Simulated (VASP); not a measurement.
Runs of VASP 6.6.1 on HfZn2. It takes space group Fd-3m (No. 227, cubic). The conventional cell has a = 7.320 Å, b = 7.320 Å, c = 7.320 Å, α = 90.00°, β = 90.00°, γ = 90.00°. Hf (site symmetry -43m) has 12 Zn at 3.03 Å and 4 Hf at 3.17 Å as nearest neighbours. Around Zn (site symmetry -3m) lie 6 Zn at 2.59 Å. 

```csv
task,level,potentials or basis,spin,cell,k mesh,cutoff (eV),smearing,gap on the mesh (eV),pressure (GPa)
single point,PBE,"VASP PAW PBE potentials, release 64 (Hf_pv, Zn)",off,as given,6 × 6 × 6,520,gaussian 0.05 eV,none,(a)
relaxation of cell and atoms,PW91+D3(BJ),"VASP PAW PBE potentials, release 64 (Hf_pv, Zn)","SOC, no magnetisation",relaxed,5 × 5 × 5,600,methfessel-paxton 0.2 eV,-,0.0
density of states,optB86b-vdW,"VASP PAW PBE potentials, release 64 (Hf_pv, Zn)",off,as given,6 × 6 × 6,520,methfessel-paxton 0.1 eV,none,-1.5
electron localisation function,PBE+D3(BJ),"VASP PAW PBE potentials, release 64 (Hf, Zn)",off,"atoms moved at random, drawn with an rms of 0.15 Å",6 × 6 × 6,500,methfessel-paxton 0.2 eV,none,-0.6
```

Q: Estimate the missing entries.

A: (a) 1.4.

Caveats: the PAW data sets were made with another functional, which shifts forces and pressure a little (some runs); pairwise dispersion overbinds metals, which lowers pressure and volume (some runs).

A k mesh can miss the band edges, and rows without SOC leave out spin-orbit coupling on Hf.

A gap of «none» marks a metal or a gap under the smearing width.

The runs don't all hold the same shells in valence.

Run times: 4 timed runs behind this (inputs of 6 atoms) needed 70 s to 14 min of wall time each, on one MPI rank of Intel Xeon Platinum 8375C (Ice Lake). Of these: PBE single point, 70 s; PW91+D3(BJ) cell relaxation with spin-orbit coupling, 14 min. Launch command of the longest: `mpirun -np 1 vasp_ncl > vasp.out`. Each time covers all that its run computed. The hosts were shared with other jobs.
